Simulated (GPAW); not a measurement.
TlF in GPAW: convergence with convergence criteria

Input of the first run (convergence criteria density=0.001 energy=0.01 eigenstates=0.0001); the others differ in this setting and in those tied to it:

Contents of run.py:

```python
from ase.dft.bandgap import bandgap
from ase.io import read, write
from ase.units import GPa
from gpaw import GPAW, PW

atoms = read('TlF.xyz')

calc = GPAW(mode=PW(800),
            xc='LDA',
            kpts={'size': (5, 5, 5), 'gamma': True},
            occupations={'name': 'fermi-dirac', 'width': 0.05},
            nbands=19,
            convergence={'density': 0.001, 'energy': 0.01, 'eigenstates': 0.0001},
            maxiter=100,
            txt='gpaw.txt')
atoms.calc = calc
energy = atoms.get_potential_energy()
forces = atoms.get_forces()
stress = atoms.get_stress()
calc.write('gs.gpw')
write('result.traj', atoms)
print(f'Energy: {energy:.6f} eV')
print('Forces (eV/A):')
print(forces.round(4))
print('Stress (GPa):', (stress / GPa).round(3))
print('Fermi level:', round(calc.get_fermi_level(), 4), 'eV')
print(f'Gap: {bandgap(calc)[0]:.4f} eV, direct: {bandgap(calc, direct=True)[0]:.4f} eV')
```

The input TlF.xyz:

```xyz
2
Lattice="0.0000000000 2.7475000000 3.0400000000 2.5900000000 0.0000000000 3.0400000000 2.5900000000 2.7475000000 0.0000000000" Properties=species:S:1:pos:R:3 pbc="T T T"
Tl     0.0000000000      0.0000000000      0.0000000000
F      2.5900000000      2.7475000000      3.0400000000
```

Potentials or basis: the program's PAW data sets (release 1.2.1) made for this functional, pw.

Run with:

```console
$ OMP_NUM_THREADS=1 python run.py
```

Hardware: 1 thread of Arm Neoverse V2, with other jobs on the host.

```tsv
convergence criteria	energy less the tightest run, at zero smearing (meV/atom)	SCF cycles	CPU time (s)	peak memory (GiB)
density=0.001 energy=0.01 eigenstates=0.0001	0.00	7	13	0.17
default	0.00	9	18	0.17
density=1e-05 energy=1e-05	0.00	10	19	0.17
density=1e-05 forces=0.0001	0.00	11	19	0.17
density=1e-06 energy=1e-06 eigenstates=1e-10	0.00	11	22	0.17
```

Against the tightest run, the energy stays within 1 meV/atom from density=0.001 energy=0.01 eigenstates=0.0001 on. The tightest run that finished is the yardstick and may itself not be fully converged.

Caveat, for the tightest run too: the k mesh is coarse; spin-orbit coupling is left out, which as a rule narrows the gap of such compounds by several tenths of an eV; an odd mesh through Γ misses points on the zone boundary, where band edges often lie.
